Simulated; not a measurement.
## How far is PAW off for YCl?

```xyz
4
Lattice="1.8762 1.0832 9.1750 -1.8762 1.0832 9.1750 0.0000 -2.1664 9.1750" Properties=species:S:1:pos:R:3 pbc="T T T"
Y     0.0000    0.0000    5.9682
Y     0.0000    0.0000   21.5568
Cl    0.0000    0.0000   10.6880
Cl    0.0000    0.0000   16.8370
```

Atoms are numbered in the order listed.

The cell is COD entry 4344519, as deposited and not checked against the literature; nothing was relaxed.

All numbers are computed: DFT, PBE, PAW with the program's default frozen-core files, scalar-relativistic; DFT, PBE, all-electron LAPW, scalar-relativistic.

For PAW: a Γ-centred 8×8×8 k mesh, Fermi–Dirac smearing of 0.02 eV, cutoff 420 eV, no spin polarisation. LAPW targets a basis error of 1 meV/atom. The runs share mesh, smearing and spin set-up. Plane-wave (PAW) pressures include the program's estimate of the Pulay term.

Stress and pressure are positive in compression.

Levels count from the Fermi level.

PAW results:

```json
{"quantity": "pressure (GPa)", "PAW": "1.64"}
{"quantity": "stress xx (GPa)", "PAW": "0.90"}
{"quantity": "stress zz (GPa)", "PAW": "3.12"}
{"quantity": "force on Cl3, z (eV/Å)", "PAW": "-0.185"}
{"quantity": "highest filled level at Γ (eV)", "PAW": "-2.038"}
{"quantity": "lowest empty level at Γ (eV)", "PAW": "0.065"}
{"quantity": "highest filled level at S0 (eV)", "PAW": "-0.010"}
{"quantity": "lowest empty level at S0 (eV)", "PAW": "2.425"}
```

Task: What does all-electron LAPW give for the same quantities?

Result: 
```tsv
quantity	LAPW
pressure (GPa)	1.64
stress xx (GPa)	0.90
stress zz (GPa)	3.13
force on Cl3, z (eV/Å)	-0.186
highest filled level at Γ (eV)	-2.038
lowest empty level at Γ (eV)	0.065
highest filled level at S0 (eV)	-0.010
lowest empty level at S0 (eV)	2.424
```

Of two timed runs behind this (inputs of 4 atoms), the shorter took 40 s of wall time and the longer 86 s, on one thread (processor not recorded). The program was a development build.
